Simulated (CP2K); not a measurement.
# Sn2Ir (Fm-3m) in CP2K: a series of runs, part 2 of 2

CP2K 2026.2. The steps go on from the part before.

## 3. Single point, LDA, 21.22 Å³/atom

sn2ir_eos.inp reads:

```
&GLOBAL
  PROJECT sn2ir_eos
  RUN_TYPE ENERGY_FORCE
  PRINT_LEVEL LOW
&END GLOBAL
&FORCE_EVAL
  METHOD QS
  STRESS_TENSOR ANALYTICAL
  &DFT
    BASIS_SET_FILE_NAME BASIS_MOLOPT_UZH
    POTENTIAL_FILE_NAME GTH_POTENTIALS
    &MGRID
      CUTOFF 450
      REL_CUTOFF 60
      NGRIDS 5
    &END MGRID
    &QS
      METHOD GPW
      EPS_DEFAULT 1.0E-10
    &END QS
    &KPOINTS
      SCHEME MONKHORST-PACK 7 7 7
      GAMMA_CENTERED T
      SYMMETRY T
      SYMMETRY_BACKEND SPGLIB
    &END KPOINTS
    &SCF
      SCF_GUESS ATOMIC
      EPS_SCF 1.0E-6
      MAX_SCF 100
      ADDED_MOS 15
      CHOLESKY OFF
      EPS_EIGVAL 1.0E-7
      &DIAGONALIZATION ON
        ALGORITHM STANDARD
      &END DIAGONALIZATION
      &MIXING ON
        METHOD BROYDEN_MIXING
        ALPHA 0.4
        BETA 1.5
        NBUFFER 8
      &END MIXING
      &SMEAR ON
        METHOD FERMI_DIRAC
        ELECTRONIC_TEMPERATURE 300.56
      &END SMEAR
    &END SCF
    &XC
      &XC_FUNCTIONAL
        &LDA_X
        &END LDA_X
        &LDA_C_PW
        &END LDA_C_PW
      &END XC_FUNCTIONAL
    &END XC
    &PRINT
      &KPOINTS ON
      &END KPOINTS
      &MULLIKEN ON
      &END MULLIKEN
      &MO ON
        ENERGIES T
        OCCUPATION_NUMBERS T
        &EACH
          QS_SCF 0
        &END EACH
        ADD_LAST NUMERIC
      &END MO
    &END PRINT
  &END DFT
  &SUBSYS
    &CELL
      ABC 4.4816427792 4.4816427791 4.4816427792
      ALPHA_BETA_GAMMA 59.9999999994 59.9999999997 59.9999999995
      PERIODIC XYZ
    &END CELL
    &COORD
      SCALED
      Ir  0.0000000000 0.0000000000 0.0000000000
      Sn  0.7500000000 0.7500000000 0.7500000000
      Sn  0.2500000000 0.2500000000 0.2500000000
    &END COORD
    &KIND Ir
      BASIS_SET TZVP-MOLOPT-PBE-GTH-q17
      POTENTIAL GTH-PADE-q17
    &END KIND
    &KIND Sn
      BASIS_SET TZVP-MOLOPT-PBE-GTH-q4
      POTENTIAL GTH-PADE-q4
    &END KIND
    &PRINT
      &ATOMIC_COORDINATES ON
      &END ATOMIC_COORDINATES
      &CELL ON
      &END CELL
    &END PRINT
  &END SUBSYS
  &PRINT
    &FORCES ON
    &END FORCES
    &STRESS_TENSOR ON
    &END STRESS_TENSOR
  &END PRINT
&END FORCE_EVAL
```

Potentials or basis: GTH_POTENTIALS Ir GTH-PADE-q17, Sn GTH-PADE-q4; TZVP-MOLOPT-PBE-GTH basis.

The run is started by

```
> OMP_NUM_THREADS=1 cp2k.psmp -i sn2ir_eos.inp -o sn2ir_eos.out
```

Results (log left out):

| Quantity | Value |
| --- | --- |
| Free energy | -3066.2725 eV |
| Pressure | -3.4 GPa |
| Band gap on the k mesh | none (metal or under the smearing width) |
| Mulliken charges | Ir -1.11; Sn +0.56 e |

Caveat: Mulliken charges move with the basis; the basis of atomic orbitals isn't converged, which shifts pressures, moduli and gaps.

## 4. Single point, LDA, 20.79 Å³/atom (volume scaled by 0.98)

sn2ir_eos.inp: that of step 3 with these lines changed.

```diff
@@ -11,2 +11,3 @@
     POTENTIAL_FILE_NAME GTH_POTENTIALS
+    WFN_RESTART_FILE_NAME previous-RESTART.kp
     &MGRID
@@ -27,3 +28,3 @@
     &SCF
-      SCF_GUESS ATOMIC
+      SCF_GUESS RESTART
       EPS_SCF 1.0E-6
@@ -72,4 +73,4 @@
     &CELL
-      ABC 4.4816427792 4.4816427791 4.4816427792
-      ALPHA_BETA_GAMMA 59.9999999994 59.9999999997 59.9999999995
+      ABC 4.4515637334 4.4515637334 4.4515637334
+      ALPHA_BETA_GAMMA 60.0000000000 60.0000000000 60.0000000001
       PERIODIC XYZ
```

The run is started by

```
> OMP_NUM_THREADS=1 cp2k.psmp -i sn2ir_eos.inp -o sn2ir_eos.out
```

Results (log left out):

```yaml
Free_energy: -3066.2895 eV
Pressure: -0.8 GPa
Band_gap_on_the_k_mesh: none (metal or under the smearing width)
Mulliken_charges: Ir -1.11; Sn +0.56 e
```

Caveat: Mulliken charges move with the basis; the basis of atomic orbitals isn't converged, which shifts pressures, moduli and gaps.

## 5. Single point, LDA, 21.64 Å³/atom (volume scaled by 1.02)

sn2ir_eos.inp: that of step 4 with these lines changed.

```diff
@@ -73,4 +73,4 @@
     &CELL
-      ABC 4.4515637334 4.4515637334 4.4515637334
-      ALPHA_BETA_GAMMA 60.0000000000 60.0000000000 60.0000000001
+      ABC 4.5113233977 4.5113233976 4.5113233976
+      ALPHA_BETA_GAMMA 60.0000000000 60.0000000000 59.9999999999
       PERIODIC XYZ
```

The run is started by

```
> OMP_NUM_THREADS=1 cp2k.psmp -i sn2ir_eos.inp -o sn2ir_eos.out
```

The run converged. Its results:

```yaml
Free_energy: -3066.2365 eV
Pressure: -5.6 GPa
Band_gap_on_the_k_mesh: none (metal or under the smearing width)
Mulliken_charges: Ir -1.11; Sn +0.55 e
```

Caveat: Mulliken charges move with the basis; the basis of atomic orbitals isn't converged, which shifts pressures, moduli and gaps.

## 6. Single point, LDA, 20.37 Å³/atom (volume scaled by 0.96)

sn2ir_eos.inp: that of step 5 with these lines changed.

```diff
@@ -73,4 +73,4 @@
     &CELL
-      ABC 4.5113233977 4.5113233976 4.5113233976
-      ALPHA_BETA_GAMMA 60.0000000000 60.0000000000 59.9999999999
+      ABC 4.4210726140 4.4210726139 4.4210726139
+      ALPHA_BETA_GAMMA 59.9999999994 59.9999999996 59.9999999994
       PERIODIC XYZ
```

Potentials or basis: GTH_POTENTIALS Ir GTH-PADE-q17, Sn GTH-PADE-q4; TZVP-MOLOPT-PBE-GTH basis.

The run is started by

```
> OMP_NUM_THREADS=1 cp2k.psmp -i sn2ir_eos.inp -o sn2ir_eos.out
```

Results (log left out):

| Item | Value |
| --- | --- |
| Free energy | -3066.2834 eV |
| Pressure | 2.4 GPa |
| Band gap on the k mesh | none (metal or under the smearing width) |
| Mulliken charges | Ir -1.12; Sn +0.56 e |

Caveat: Mulliken charges move with the basis; the basis of atomic orbitals isn't converged, which shifts pressures, moduli and gaps.

## 7. Single point, LDA, 22.07 Å³/atom (volume scaled by 1.04)

sn2ir_eos.inp: that of step 6 with these lines changed.

```diff
@@ -73,4 +73,4 @@
     &CELL
-      ABC 4.4210726140 4.4210726139 4.4210726139
-      ALPHA_BETA_GAMMA 59.9999999994 59.9999999996 59.9999999994
+      ABC 4.5406185263 4.5406185263 4.5406185263
+      ALPHA_BETA_GAMMA 59.9999999996 59.9999999993 59.9999999990
       PERIODIC XYZ
```

The run is started by

```
> OMP_NUM_THREADS=1 cp2k.psmp -i sn2ir_eos.inp -o sn2ir_eos.out
```

It converged, with:

```yaml
Free_energy: -3066.1834 eV
Pressure: -7.7 GPa
Band_gap_on_the_k_mesh: none (metal or under the smearing width)
Mulliken_charges: Ir -1.10; Sn +0.55 e
```

Caveat: Mulliken charges move with the basis; the basis of atomic orbitals isn't converged, which shifts pressures, moduli and gaps.

## 8. Single point, LDA, 19.94 Å³/atom (volume scaled by 0.94)

sn2ir_eos.inp: that of step 7 with these lines changed.

```diff
@@ -73,4 +73,4 @@
     &CELL
-      ABC 4.5406185263 4.5406185263 4.5406185263
-      ALPHA_BETA_GAMMA 59.9999999996 59.9999999993 59.9999999990
+      ABC 4.3901550107 4.3901550107 4.3901550107
+      ALPHA_BETA_GAMMA 59.9999999992 59.9999999989 59.9999999993
       PERIODIC XYZ
```

The run is started by

```
> OMP_NUM_THREADS=1 cp2k.psmp -i sn2ir_eos.inp -o sn2ir_eos.out
```

It converged, with:

```
Free energy            : -3066.2503 eV
Pressure               : 6.0 GPa
Band gap on the k mesh : none (metal or under the smearing width)
Mulliken charges       : Ir -1.12; Sn +0.56 e
```

Caveat: Mulliken charges move with the basis; the basis of atomic orbitals isn't converged, which shifts pressures, moduli and gaps.

## 9. Single point, LDA, 22.49 Å³/atom (volume scaled by 1.06)

sn2ir_eos.inp: that of step 8 with these lines changed.

```diff
@@ -73,4 +73,4 @@
     &CELL
-      ABC 4.3901550107 4.3901550107 4.3901550107
-      ALPHA_BETA_GAMMA 59.9999999992 59.9999999989 59.9999999993
+      ABC 4.5695404432 4.5695404431 4.5695404431
+      ALPHA_BETA_GAMMA 59.9999999990 59.9999999996 59.9999999992
       PERIODIC XYZ
```

Potentials or basis: GTH_POTENTIALS Ir GTH-PADE-q17, Sn GTH-PADE-q4; TZVP-MOLOPT-PBE-GTH basis.

The run is started by

```
> OMP_NUM_THREADS=1 cp2k.psmp -i sn2ir_eos.inp -o sn2ir_eos.out
```

It converged, with:

* Free energy: -3066.1151 eV
* Pressure: -9.4 GPa
* Band gap on the k mesh: none (metal or under the smearing width)
* Mulliken charges: Ir -1.10; Sn +0.55 e

Caveat: Mulliken charges move with the basis; the basis of atomic orbitals isn't converged, which shifts pressures, moduli and gaps.

## 10. Equation of state, LDA

This step only gathers the single runs of the series.

Results:

```yaml
Equilibrium_volume: 20.69 Å³/atom
Bulk_modulus: 145 GPa
Pressure_derivative_of_the_bulk_modulus: "6.2 (rough: it moves with the points fitted)"
```

Energy against volume, from the lowest point:
| volume (Å³/atom) | energy (meV/atom) |
| --- | --- |
| 19.944 | 13.07 |
| 20.368 | 2.05 |
| 20.792 | 0.00 |
| 21.217 | 5.66 |
| 21.641 | 17.66 |
| 22.065 | 35.38 |
| 22.490 | 58.14 |

Caveat: the basis of atomic orbitals isn't converged, which shifts pressures, moduli and gaps.
